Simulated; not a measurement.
This was printed by a script on the program's Python interface, for an optical spectrum of SnS, space group F-43m. What did the script look like? Level of theory: LDA, PAW, cutoff 470 eV, 6×6×6 k-points, fixed occupations.

```cif
data_structure
_symmetry_space_group_name_H-M 'P 1'
_symmetry_Int_Tables_number 1
_cell_length_a 4.6176
_cell_length_b 4.6176
_cell_length_c 4.6176
_cell_angle_alpha 60.000
_cell_angle_beta 60.000
_cell_angle_gamma 60.000
_cell_volume 69.62
loop_
_atom_site_label
_atom_site_type_symbol
_atom_site_fract_x
_atom_site_fract_y
_atom_site_fract_z
_atom_site_occupancy
Sn1 Sn 0.00000 0.00000 0.00000 1
S1 S 0.75000 0.75000 0.75000 1
```

```console
$ python sns_optics.py
filling: insulating - valid up to 4.62 eV, 14 bands
strongest absorption at 4.00 eV, eps2 = 24.71
eps_inf, bands beyond those summed included: [12.051 12.051 12.051]
f-sum electrons: [7.323 7.323 7.323]
```

The script that was run (others could print the same):

`sns_optics.py`
```python
"""Dielectric function of SnS against photon energy."""

import warnings

import dft as az
import matplotlib.pyplot as plt
import numpy as np


def main() -> None:
    warnings.simplefilter("ignore", az.DeckWarning)

    vectors = np.array([
        [0.0, 3.265142, 3.265142],
        [3.265142, 0.0, 3.265142],
        [3.265142, 3.265142, 0.0],
    ])
    system = (
        az.Lattice.of(vectors)
        .atom("Sn", [0.0, 0.0, 0.0])
        .atom("S", [0.75, 0.75, 0.75])
    )

    job = (
        system.calculation()
        .functional("lda")
        .basis(470)
        .kpoints(mesh=(6, 6, 6), center="gamma")  # sampling of the Brillouin zone
        .occupations("Fixed")
        .optics(energy_step=0.05, nscf_kmesh=(6, 6, 6), broadening_width=0.2)
    )
    result = job.run(threads=1)
    spectra = result.optics()
    energy, filling = np.asarray(spectra.photon_energy_ev), spectra.band_filling
    gapped = filling.kind == "insulating"
    eps1 = np.asarray(filling.eps1 if gapped else filling.eps1_interband)[:3].mean(axis=0)
    eps2 = np.asarray(filling.eps2 if gapped else filling.eps2_interband)[:3].mean(axis=0)
    print("filling:", filling.kind, "- valid up to", round(spectra.valid_up_to_ev, 2), "eV,", spectra.n_bands, "bands")
    top = min(8, spectra.valid_up_to_ev)
    # mean of xx, yy and zz; between bands only where the bands are partly filled
    shown = energy <= top
    plt.figure(figsize=(4.8, 3.2))
    plt.plot(energy[shown], eps1[shown], label="eps1")
    plt.plot(energy[shown], eps2[shown], label="eps2")
    plt.xlabel("photon energy (eV)")
    plt.legend()
    plt.tight_layout()
    plt.savefig("optics.png", dpi=100)
    peak = int(np.argmax(np.where(shown & (energy > 0.3), eps2, 0)))
    print(f"strongest absorption at {energy[peak]:.2f} eV, eps2 = {eps2[peak]:.2f}")
    if gapped:
        print("eps_inf, bands beyond those summed included:", np.round(filling.eps_inf[:3], 3))
    print("f-sum electrons:", np.round(filling.get("f_sum_n_eff"), 3))


if __name__ == "__main__":
    main()
```

Notes:
- The structure comes from a database of computed cells and needn't be a stable or known phase.
- Independent-particle spectra on Kohn-Sham bands hold no excitons, and semilocal gaps are too small.
- Processor time in the engine: 12 s on 1 thread of Intel(R) Xeon(R) Processor @ 2.30GHz, with other jobs on the host, peak memory 0.61 GiB.
